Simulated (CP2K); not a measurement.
# CuO (P1) in CP2K: a series of runs

One crystal, CuO, is run at these levels: rev-vdW-DF2, optB88-vdW, OLYP, HLE17; tasks: atomic charges.

Everything below comes from runs of CP2K 2026.2. Logs are shortened: lines on timing, memory, paths and dates and some standing lists are left out, and cuts for length are marked.

## (1) The cell of the first run

The typed cell holds 4 atoms: a = 2.993 Å, b = 2.993 Å, c = 5.184 Å, α = 73.22°, β = 73.22°, γ = 60.00°.

The cell comes from a database or a generator and needn't be the stable form of this composition.

## (2) Atomic charges, rev-vdW-DF2 (atoms moved 0.2 Å in one direction)

cuo_charges.inp

```
&GLOBAL
  PROJECT cuo_charges
  RUN_TYPE ENERGY_FORCE
  PRINT_LEVEL LOW
&END GLOBAL
&FORCE_EVAL
  METHOD QS
  STRESS_TENSOR ANALYTICAL
  &DFT
    BASIS_SET_FILE_NAME BASIS_MOLOPT_UZH
    POTENTIAL_FILE_NAME POTENTIAL_UZH
    &MGRID
      CUTOFF 850
      REL_CUTOFF 60
      NGRIDS 4
    &END MGRID
    &QS
      METHOD GPW
      EPS_DEFAULT 1.0E-9
    &END QS
    &KPOINTS
      SCHEME MONKHORST-PACK 10 10 6
      GAMMA_CENTERED T
      SYMMETRY T
      SYMMETRY_BACKEND SPGLIB
    &END KPOINTS
    &SCF
      SCF_GUESS ATOMIC
      EPS_SCF 1.0E-6
      MAX_SCF 100
      ADDED_MOS 20
      CHOLESKY OFF
      EPS_EIGVAL 1.0E-7
      &DIAGONALIZATION ON
        ALGORITHM STANDARD
      &END DIAGONALIZATION
      &MIXING ON
        METHOD BROYDEN_MIXING
        ALPHA 0.4
        BETA 1.5
        NBUFFER 8
      &END MIXING
      &SMEAR ON
        METHOD FERMI_DIRAC
        ELECTRONIC_TEMPERATURE [K] 580.226
      &END SMEAR
    &END SCF
    &XC
      &XC_FUNCTIONAL
        &GGA_X_B86_R
        &END GGA_X_B86_R
        &LDA_C_PW
        &END LDA_C_PW
      &END XC_FUNCTIONAL
      &VDW_POTENTIAL
        POTENTIAL_TYPE NON_LOCAL
        &NON_LOCAL
          TYPE LMKLL
          KERNEL_FILE_NAME vdW_kernel_table.dat
          CUTOFF 300
        &END NON_LOCAL
      &END VDW_POTENTIAL
    &END XC
    &PRINT
      &KPOINTS ON
      &END KPOINTS
      &MULLIKEN ON
      &END MULLIKEN
      &MO ON
        ENERGIES T
        OCCUPATION_NUMBERS T
        &EACH
          QS_SCF 0
        &END EACH
        ADD_LAST NUMERIC
      &END MO
      &LOWDIN ON
      &END LOWDIN
      &HIRSHFELD ON
        SHAPE_FUNCTION GAUSSIAN
      &END HIRSHFELD
      &VORONOI ON
        VORONOI_RADII COVALENT
      &END VORONOI
    &END PRINT
  &END DFT
  &SUBSYS
    &CELL
      ABC 2.9932678576 2.9932678576 5.1844920100
      ALPHA_BETA_GAMMA 73.2213451185 73.2213451189 59.9999999999
      PERIODIC XYZ
    &END CELL
    &COORD
      Cu  2.9525137524 1.6581478103 2.3853684233
      Cu  2.9525137524 3.3863118137 4.8293613948
      O   4.5306558916 2.6622621981 3.7246140055
      O   1.5373880340 0.9340981947 1.2806210340
    &END COORD
    &KIND Cu
      BASIS_SET TZVP-MOLOPT-PBE-GTH-q11
      POTENTIAL GTH-PBE-q11
    &END KIND
    &KIND O
      BASIS_SET TZVP-MOLOPT-PBE-GTH-q6
      POTENTIAL GTH-PBE-q6
    &END KIND
    &PRINT
      &ATOMIC_COORDINATES ON
      &END ATOMIC_COORDINATES
      &CELL ON
      &END CELL
      &SYMMETRY ON
      &END SYMMETRY
    &END PRINT
  &END SUBSYS
  &PRINT
    &FORCES ON
    &END FORCES
    &STRESS_TENSOR ON
    &END STRESS_TENSOR
  &END PRINT
&END FORCE_EVAL
```

Potentials or basis: POTENTIAL_UZH Cu GTH-PBE-q11, O GTH-PBE-q6; TZVP-MOLOPT-PBE-GTH basis.

Started as:

```sh
> OMP_NUM_THREADS=1 mpirun -n 2 cp2k.psmp -i cuo_charges.inp -o cuo_charges.out
```

cuo_charges.out:

```text

 CP2K| version string:                                       CP2K version 2026.2
 CP2K| Input file name                                           cuo_charges.inp

 GLOBAL| Force Environment number                                              1
 GLOBAL| Basis set file name                                    BASIS_MOLOPT_UZH
 GLOBAL| Potential file name                                       POTENTIAL_UZH
 GLOBAL| MM Potential file name                                     MM_POTENTIAL
 GLOBAL| Coordinate file name                                      __STD_INPUT__
 GLOBAL| Method name                                                        CP2K
 GLOBAL| Project name                                                cuo_charges
 GLOBAL| Run type                                                   ENERGY_FORCE
 GLOBAL| FFT library                                                       FFTW3
 GLOBAL| Diagonalization library                                       ScaLAPACK
 GLOBAL| Cholesky decomposition library                                ScaLAPACK
 GLOBAL| DGEMM library                                                      BLAS
 GLOBAL| Direct generalized diagonalization requested                          F
 GLOBAL| Matrix multiplication library                                 ScaLAPACK
 GLOBAL| Global print level                                                  LOW
 GLOBAL| Total number of message passing processes                             2
 GLOBAL| Number of threads for this process                                    1
 GLOBAL| CPU model name                                                  UNKNOWN

 CELL| Volume [angstrom^3]:                                            37.927284
 CELL| Vector a [angstrom]:       2.993     0.000     0.000   |a| =     2.993268
 CELL| Vector b [angstrom]:       1.497     2.592     0.000   |b| =     2.993268
 CELL| Vector c [angstrom]:       1.497     0.864     4.888   |c| =     5.184492
 CELL| Angle (b,c), alpha [degree]:                                    73.221345
 CELL| Angle (a,c), beta  [degree]:                                    73.221345
 CELL| Angle (a,b), gamma [degree]:                                    60.000000
 CELL| Numerically orthorhombic:                                              NO
 CELL| Periodicity                                                           XYZ

 CELL_REF| Volume [angstrom^3]:                                        37.927284
 CELL_REF| Vector a [angstrom     2.993     0.000     0.000   |a| =     2.993268
 CELL_REF| Vector b [angstrom     1.497     2.592     0.000   |b| =     2.993268
 CELL_REF| Vector c [angstrom     1.497     0.864     4.888   |c| =     5.184492
 CELL_REF| Angle (b,c), alpha [degree]:                                73.221345
 CELL_REF| Angle (a,c), beta  [degree]:                                73.221345
 CELL_REF| Angle (a,b), gamma [degree]:                                60.000000
 CELL_REF| Numerically orthorhombic:                                          NO
[... 10 lines left out ...]
 TOTAL NUMBERS AND MAXIMUM NUMBERS

  Total number of            - Atomic kinds:                                   2
                             - Atoms:                                          4
                             - Shell sets:                                     4
                             - Shells:                                        34
                             - Primitive Cartesian functions:                 22
                             - Cartesian basis functions:                    116
                             - Spherical basis functions:                    102

  Maximum angular momentum of- Orbital basis functions:                        3
                             - Local part of the GTH pseudopotential:          2
                             - Non-local part of the GTH pseudopotential:      4

 MODULE QUICKSTEP: ATOMIC COORDINATES IN ANGSTROM

   Atom Kind Element         X             Y             Z       Z(eff)     Mass
      1    1 Cu   29      2.952514      1.658148      2.385368  11.0000  63.5460
      2    1 Cu   29      2.952514      3.386312      4.829361  11.0000  63.5460
      3    2 O     8      4.530656      2.662262      3.724614   6.0000  15.9994
      4    2 O     8      1.537388      0.934098      1.280621   6.0000  15.9994

 Crystal Symmetry Information
       International Symbol:                                                  P1
       Point Group Symbol:                                                     1
       Schoenflies Symbol:                                                  C1^1
       Number of Symmetry Operations:                                          2

 SCF PARAMETERS         Density guess:                                    ATOMIC
                        --------------------------------------------------------
                        max_scf:                                             100
[... 28 lines left out ...]
    13 Broy./Diag. 0.40E+00   12.2     0.00000488      -127.6535091565 -5.26E-06
    14 Broy./Diag. 0.40E+00   12.2     0.00000030      -127.6535124378 -3.28E-06

  *** SCF run converged in    14 steps ***

  Electronic density on regular grids:        -33.9999996310        0.0000003690
  Core density on regular grids:               33.9999999732       -0.0000000268
  Total charge density on r-space grids:        0.0000003422
  Total charge density g-space grids:           0.0000003422

  Overlap energy of the core charge distribution:               0.00000001290766
  Self energy of the core charge distribution:               -212.41984136823689
  Core Hamiltonian energy:                                     68.04828393622226
  Hartree energy:                                              39.23007126615366
  Exchange-correlation energy:                                -22.70850234086946
  Dispersion energy:                                            0.19740259955983
  Electronic entropic energy:                                  -0.00092654345742
  Fermi energy:                                                 0.23306727470834

  Total energy:                                              -127.65351243775237
  Total energy (extrapolated to T->0):                       -127.65304916602366

 MO| EIGENVALUES AND OCCUPATION NUMBERS FOR K POINT 1
 MO|
 MO|  Index      Eigenvalue [a.u.]        Eigenvalue [eV]             Occupation
 MO|      1              -0.454378             -12.364242               2.000000
 MO|      2              -0.440578             -11.988741               2.000000
 MO|      3              -0.016293              -0.443368               2.000000
 MO|      4               0.004525               0.123139               2.000000
 MO|      5               0.022118               0.601854               2.000000
 MO|      6               0.050023               1.361197               2.000000
[... 588 lines left out ...]
 MO|     36               1.433099              38.996604               0.000000
 MO|     37               1.496470              40.721011               0.000000
 MO| Sum:                                                              34.000075
 MO| E(Fermi):            0.233067 a.u.          6.342083 eV

 [... the levels of further k-points ...]

 !-----------------------------------------------------------------------------!
                     Mulliken Population Analysis

 #  Atom  Element  Kind  Atomic population                           Net charge
       1     Cu       1          9.924370                              1.075630
       2     Cu       1          9.924441                              1.075559
       3     O        2          7.075601                             -1.075601
       4     O        2          7.075588                             -1.075588
 # Total charge                             34.000000                  0.000000

 !-----------------------------------------------------------------------------!

 !-----------------------------------------------------------------------------!
                           Hirshfeld Charges

  #Atom  Element  Kind  Ref Charge     Population                    Net charge
      1       Cu     1      11.000         11.514                        -0.514
      2       Cu     1      11.000         11.514                        -0.514
      3       O      2       6.000          5.486                         0.514
      4       O      2       6.000          5.486                         0.514

  Total Charge                                                            0.000
 !-----------------------------------------------------------------------------!

 VORONOI| Collecting electron density from MPI ranks and sending to library...
 VORONOI| Voronoi integration finished.

 LOWDIN POPULATION ANALYSIS

 #  Atom  Element  Kind  Atomic population                           Net charge
       1     Cu       1         11.961579                             -0.961579
       2     Cu       1         11.961580                             -0.961580
       3     O        2          5.038420                              0.961580
       4     O        2          5.038421                              0.961579
 # Total charge                             34.000000                  0.000000

 ENERGY| Total FORCE_EVAL ( QS ) energy [hartree]           -127.653514595087373

 FORCES| Atomic forces [hartree/bohr]
 FORCES|   Atom     x               y               z               |f|
 FORCES|      1  1.29346534E-02  1.72161566E-02  1.57672507E-02   2.66890896E-02
 FORCES|      2  1.29346136E-02  1.72161135E-02  1.57673463E-02   2.66890989E-02
 FORCES|      3 -1.23965359E-02 -1.67064740E-02 -1.56168617E-02   2.60128188E-02
 FORCES|      4 -1.23965394E-02 -1.67065006E-02 -1.56168639E-02   2.60128390E-02
 FORCES| Sum     1.07619173E-03  1.01929549E-03  3.00871390E-04
 FORCES| Total atomic force                                       1.51250637E-03

 STRESS| Analytical stress tensor [bar]
 STRESS|                        x                   y                   z
 STRESS|      x        8.77709791609E+04   1.96885160858E+04   3.40138021348E+04
 STRESS|      y        1.96885160858E+04   3.40058171484E+04   1.45668686438E+04
 STRESS|      z        3.40138021348E+04   1.45668686438E+04   5.98115379288E+04
 STRESS| 1/3 Trace                                             6.05294447461E+04
 STRESS| Determinant                                           1.16878946106E+14

 STRESS| Eigenvectors and eigenvalues of the analytical stress tensor [bar]
 STRESS|                        1                   2                   3
 STRESS| Eigenvalues   2.67392525853E+04   3.71318994024E+04   1.17717182250E+05
 STRESS|      x          -0.172480550182     -0.581397160408      0.795127537995
 STRESS|      y           0.954556321243      0.100522623510      0.280566269779
 STRESS|      z          -0.243048738700      0.807386242162      0.537638137211
```

It took 3.4 min on 2 MPI ranks of Arm Neoverse V1, shared host.

Results:

```
Free energy            : -3473.6288 eV
Pressure               : 6.1 GPa
Largest force          : 1.372 eV/Å
Band gap on the k mesh : none (metal or under the smearing width)
Mulliken charges       : Cu +1.08; O -1.08 e
Hirshfeld charges      : Cu -0.51; O +0.51 e
Voronoi charges        : Cu -0.73; O +0.73 e
```

Forces in eV/Å, atoms in the order of the input:
```
Cu   0.665  0.885  0.811
Cu   0.665  0.885  0.811
O   -0.637 -0.859 -0.803
O   -0.637 -0.859 -0.803
```

Caveat: Hirshfeld charges from Gaussian shapes aren't those from atomic densities; Mulliken charges move with the basis; the potentials were made for another functional, which shifts forces and pressure; the basis of atomic orbitals isn't converged, which shifts pressures, moduli and gaps; the run has no spin polarisation; semilocal functionals often make such compounds metallic where correlation or magnetic order opens a gap, which also shifts bond lengths.

## (3) Atomic charges, optB88-vdW (atoms moved 0.2 Å in one direction)

Changes to cuo_charges.inp since step 2:

```diff
@@ -49,4 +49,4 @@
       &XC_FUNCTIONAL
-        &GGA_X_B86_R
-        &END GGA_X_B86_R
+        &GGA_X_OPTB88_VDW
+        &END GGA_X_OPTB88_VDW
         &LDA_C_PW
@@ -57,3 +57,3 @@
         &NON_LOCAL
-          TYPE LMKLL
+          TYPE DRSLL
           KERNEL_FILE_NAME vdW_kernel_table.dat
```

Potentials or basis: POTENTIAL_UZH Cu GTH-PBE-q11, O GTH-PBE-q6; TZVP-MOLOPT-PBE-GTH basis.

Started as:

```sh
> OMP_NUM_THREADS=1 mpirun -n 2 cp2k.psmp -i cuo_charges.inp -o cuo_charges.out
```

Run time: 3.3 min. Hardware: 2 MPI ranks of Arm Neoverse V1, shared host.

It converged, with:

* Free energy: -3482.2579 eV
* Pressure: 8.6 GPa
* Largest force: 1.385 eV/Å
* Band gap on the k mesh: none (metal or under the smearing width)
* Mulliken charges: Cu +1.15; O -1.15 e
* Hirshfeld charges: Cu -0.50; O +0.50 e
* Voronoi charges: Cu -0.71; O +0.71 e

Forces in eV/Å, atoms in the order of the input:
```
Cu   0.659  0.869  0.803
Cu   0.659  0.869  0.803
O   -0.666 -0.902 -0.813
O   -0.666 -0.902 -0.813
```

Stress tensor (GPa, compression positive):
```
11.36  1.94  3.42
 1.94  5.91  1.45
 3.42  1.45  8.52
```

Caveat: Hirshfeld charges from Gaussian shapes aren't those from atomic densities; Mulliken charges move with the basis; the potentials were made for another functional, which shifts forces and pressure; the basis of atomic orbitals isn't converged, which shifts pressures, moduli and gaps; the run has no spin polarisation; semilocal functionals often make such compounds metallic where correlation or magnetic order opens a gap, which also shifts bond lengths.

## (4) Atomic charges, OLYP (atoms moved 0.2 Å in one direction)

Changes to cuo_charges.inp since step 3:

```diff
@@ -49,15 +49,7 @@
       &XC_FUNCTIONAL
-        &GGA_X_OPTB88_VDW
-        &END GGA_X_OPTB88_VDW
-        &LDA_C_PW
-        &END LDA_C_PW
+        &GGA_X_OPTX
+        &END GGA_X_OPTX
+        &GGA_C_LYP
+        &END GGA_C_LYP
       &END XC_FUNCTIONAL
-      &VDW_POTENTIAL
-        POTENTIAL_TYPE NON_LOCAL
-        &NON_LOCAL
-          TYPE DRSLL
-          KERNEL_FILE_NAME vdW_kernel_table.dat
-          CUTOFF 300
-        &END NON_LOCAL
-      &END VDW_POTENTIAL
     &END XC
```

Started as:

```sh
> OMP_NUM_THREADS=1 mpirun -n 2 cp2k.psmp -i cuo_charges.inp -o cuo_charges.out
```

Run time: 3.9 min. Hardware: 2 MPI ranks of Arm Neoverse V1, shared host.

Results (log left out):

| Property | Result |
| --- | --- |
| Free energy | -3475.0367 eV |
| Pressure | 8.4 GPa |
| Band gap on the k mesh | none (metal or under the smearing width) |
| Mulliken charges | Cu +1.02; O -1.02 e |
| Hirshfeld charges | Cu -0.48; O +0.48 e |
| Voronoi charges | Cu -0.69; O +0.69 e |

Stress tensor (GPa, compression positive):
```
10.94  1.85  3.23
 1.85  5.97  1.42
 3.23  1.42  8.35
```

Caveat: the forces don't sum to zero, a sign of grid noise; Hirshfeld charges from Gaussian shapes aren't those from atomic densities; Mulliken charges move with the basis; the potentials were made for another functional, which shifts forces and pressure; the basis of atomic orbitals isn't converged, which shifts pressures, moduli and gaps; the run has no spin polarisation; semilocal functionals often make such compounds metallic where correlation or magnetic order opens a gap, which also shifts bond lengths.

## (5) Atomic charges, HLE17 (atoms moved 0.2 Å in one direction)

Changes to cuo_charges.inp since step 4:

```diff
@@ -49,6 +49,4 @@
       &XC_FUNCTIONAL
-        &GGA_X_OPTX
-        &END GGA_X_OPTX
-        &GGA_C_LYP
-        &END GGA_C_LYP
+        &MGGA_XC_HLE17
+        &END MGGA_XC_HLE17
       &END XC_FUNCTIONAL
```

Started as:

```sh
> OMP_NUM_THREADS=1 mpirun -n 2 cp2k.psmp -i cuo_charges.inp -o cuo_charges.out
```

It took 6.1 min on 2 MPI ranks of Arm Neoverse V1, shared host.

It converged, with:

| Property | Result |
| --- | --- |
| Free energy | -3588.1866 eV |
| Pressure | -12.1 GPa |
| Band gap on the k mesh | none (metal or under the smearing width) |
| Mulliken charges | Cu +1.19; O -1.19 e |
| Hirshfeld charges | Cu -0.39; O +0.39 e |
| Voronoi charges | Cu -0.57, -0.56; O +0.57 e |

Stress tensor (GPa, compression positive):
```
-10.16   1.54   2.61
  1.54 -14.01   1.28
  2.61   1.28 -12.14
```

Caveat: the forces don't sum to zero, a sign of grid noise; Hirshfeld charges from Gaussian shapes aren't those from atomic densities; Mulliken charges move with the basis; the potentials were made for another functional, which shifts forces and pressure; the potentials were made for a functional far from this one; the basis of atomic orbitals isn't converged, which shifts pressures, moduli and gaps; the run has no spin polarisation; semilocal functionals often make such compounds metallic where correlation or magnetic order opens a gap, which also shifts bond lengths.

## (6) Overview

| level | cutoff of the non-local correlation (Ry) | gap on the mesh (eV) | pressure (GPa) | largest force (eV/Å) |
| --- | --- | --- | --- | --- |
| rev-vdW-DF2 | 300 | none | 6.1 | 1.37 |
| optB88-vdW | 300 | none | 8.6 | 1.38 |
| OLYP | - | none | 8.4 | - |
| HLE17 | - | none | -12.1 | - |

Alike in all rows: task atomic charges; potentials or basis POTENTIAL_UZH Cu GTH-PBE-q11, O GTH-PBE-q6; TZVP-MOLOPT-PBE-GTH basis; no spin polarisation; cell atoms moved 0.2 Å in one direction; k mesh 10 × 10 × 6; smearing fermi-dirac 0.05 eV.

Caveats: the potentials were made for another functional, which shifts forces and pressure; the basis of atomic orbitals isn't converged, which shifts pressures, moduli and gaps; the run has no spin polarisation; semilocal functionals often make such compounds metallic where correlation or magnetic order opens a gap, which also shifts bond lengths; the forces don't sum to zero, a sign of grid noise (some runs); the potentials were made for a functional far from this one (some runs).

Total energies depend on the potentials used, so only differences within one code and one set of settings carry meaning.
